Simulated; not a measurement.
All numbers below come from DFT PBE, scalar-relativistic, plane waves, PAW. Settings: cutoff 420 eV, Γ-centred meshes spaced at most about 0.3 Å⁻¹, and about 0.25 Å⁻¹ or finer for metals (2π included), Gaussian smearing. No spin polarisation.

These are static total energies at zero pressure.

Problem. Order these relaxed structures of SiRu by energy, lowest first, with the energy over the lowest of them.
A. Space group Pm-3m (No. 221), cubic, a = 2.937 Å. Si is surrounded by 8 Ru at 2.54 Å and 6 Si at 2.94 Å; Ru has 8 Si at 2.54 Å and 6 Ru at 2.94 Å.
B. Space group P6_3/mmc (No. 194), hexagonal, a = 3.698 Å, c = 4.816 Å. Si has 2 Si at 2.41 Å and 6 Ru at 2.45 Å; around Ru lie 6 Si at 2.45 Å.

Solution. A (0 meV/atom), B (271 meV/atom). Forms: A caesium chloride type, Pm-3m; B anti-nickel arsenide type, P6_3/mmc. Counting Si atoms around Ru (those within 1.25 times the shortest such distance or 1.15 times the sum of covalent radii): A has Ru 8; B has Ru 6. B holds Si–Si chains (shortest 2.41 Å); in A the shortest Si–Si distance is 2.94 Å. Origin: A, reached from a Materials Project cell, among other starts; B, invented. The lowest form computed isn't among them: it has the FeSi (B20) type, space group P2_13 (No. 198), 13.3 Å³/atom, is reached from a Materials Project cell and lies 6 meV/atom below the best shown.

Cells relaxed within their symmetry can be saddle points. Some types were kept out of the candidates beforehand, so the set may lack a known form.
